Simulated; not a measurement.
A plane-wave DFT run (scalar-relativistic PAW potentials unless the input names others): input and command.

```yaml
crystal:
  lattice:
    - [2.1022009521, 2.1022009521, 0.0]
    - [-2.1022009521, 2.1022009521, 0.0]
    - [0.1189184439, 0.1189184439, 4.2044019043]
  atoms:
    - { symbol: Mg, position: [0.0, 0.0, 0.0] }
    - { symbol: Mg, position: [0.5, 0.5, 0.5] }
    - { symbol: O, position: [0.5, 0.5, 0.0] }
    - { symbol: O, position: [0.0, 0.0, 0.5] }
basis:
  ecutwfc: 500
kpoints:
  mp_grid: { grid: [8, 8, 6] }
hamiltonian:
  xc: r2scan
  hubbard: { sites: [{ species: O, l: p, u_eff: 40.0 }] }
scf:
  occupations: { method: gaussian, width: 0.02 }
  max_iter: 50
output:
  forces: true
  eigenvalues: true
  stress: true
```

```bash
dft run input.yaml --threads 1 --pin off --max-ram 2560MiB --backend cpu --events-out ev --progress --plain --runs-dir out
```

Abridged log:
```
Basis set: ecut = 500 eV, 955 PW (Γ), exchange–correlation on 96×96×128 points (64 copies of the dense FFT grid, shifted against one another)
Bands: 20, of which v1, the nominal top of the filled ones, is band 16 counted from 1 (15 counted from 0)
Symmetry: 8 space group operations
k-points: 130 of 384
SCF iter   1: F=—  HF=-4964.763392 eV  |F-HF|=—  |Δ(HF+E_count)|=         —  Δρ=1.08e-1  dr2=3.46e0  dr2_τ=5.68e-1  ethr=3.10e-3  ⟨swp⟩=5.8  Hψ=11300  notcnv=0
SCF iter   2: F=—  HF=-4980.215016 eV  |F-HF|=—  |Δ(HF+E_count)|=    1.55e1  Δρ=4.56e-2  dr2=6.41e-1  dr2_τ=2.50e-2  ethr=3.10e-3  ⟨swp⟩=2.1  Hψ=5987  notcnv=0
SCF iter   3: F=—  HF=-4986.124912 eV  |F-HF|=—  |Δ(HF+E_count)|=    5.91e0  Δρ=1.14e-2  dr2=3.34e-2  dr2_τ=7.25e-3  ethr=2.00e-3  ⟨swp⟩=3.3  Hψ=4634  notcnv=0
SCF iter   4: F=—  HF=-4986.112939 eV  |F-HF|=—  |Δ(HF+E_count)|=   1.20e-2  Δρ=2.71e-3  dr2=1.52e-3  dr2_τ=2.54e-4  ethr=1.04e-4  ⟨swp⟩=2.1  Hψ=5219  notcnv=0
SCF iter   5: F=—  HF=-4986.112941 eV  |F-HF|=—  |Δ(HF+E_count)|=   2.40e-6  Δρ=4.07e-4  dr2=2.16e-5  dr2_τ=9.40e-6  ethr=4.76e-6  ⟨swp⟩=2.0  Hψ=4222  notcnv=0
SCF iter   6: F=—  HF=-4986.112971 eV  |F-HF|=—  |Δ(HF+E_count)|=   2.94e-5  Δρ=7.14e-5  dr2=6.90e-7  dr2_τ=2.05e-7  ethr=6.75e-8  ⟨swp⟩=2.0  Hψ=3640  notcnv=0
SCF iter   7: F=-4986.112972 eV  HF=-4986.112972 eV  |F-HF|=2.82e-9  |Δ(HF+E_count)|=   9.80e-7  Δρ=3.74e-6  dr2=1.81e-9  dr2_τ=8.86e-10  ethr=3.13e-10  ⟨swp⟩=5.0  Hψ=12379  notcnv=0
SCF 1 converged in 7 iterations: F = -4986.112972 eV  dr2 = 1.81e-9
SCF converged after 7 iterations
Free energy (F): -4986.112972 eV
Harris-Foulkes:  -4986.112972 eV  (|F-HF|=2.82e-9)
Internal energy: -4986.112972 eV  (E = F + TS)
E sigma→0 (E₀):  -4986.112972 eV
Fermi energy:    4.199366 eV
--- Forces (eV/Å), atoms counted from 1 ---
  atom   1  Mg     0.00000000     0.00000000     0.00000000
  atom   2  Mg     0.00000000     0.00000000     0.00000000
  atom   3  O      0.00000000     0.00000000     0.00000000
  atom   4  O      0.00000000     0.00000000     0.00000000
--- Stress (GPa, compression-positive) ---
      -18.809175      -0.450808      -5.768726
       -0.450808     -18.809175      -5.768726
       -5.768695      -5.768695     -18.141775
  P = ⅓ Tr σ = -18.5867 GPa (-185.867 kbar)
Occupation matrices written to <dir>
```

Problem. Find the fault.

Solution. The fault is an enormous or negative U (hamiltonian.hubbard: not typed → {"sites": [{"species": "O", "l": "p", "u_eff": 40.0}]}, the first being the value of the sound run). Setting it back cures it. The run converged all the same, with an energy at zero smearing 2.6 eV/atom above the reference's (the Hamiltonian itself differs), pressure -18.59 GPa, largest force 0.000 eV/Å, gap on the mesh 20.69 eV, so convergence alone doesn't show that an input is right. A reference run from the same start on usual settings converged with pressure 0.02 GPa, largest force 0.000 eV/Å, gap on the mesh 5.51 eV.

Time: 14 s on 1 thread of Intel(R) Xeon(R) Platinum 8259CL CPU @ 2.50GHz (Skylake/Cascade Lake), with other jobs on the host, peak memory 0.56 GiB.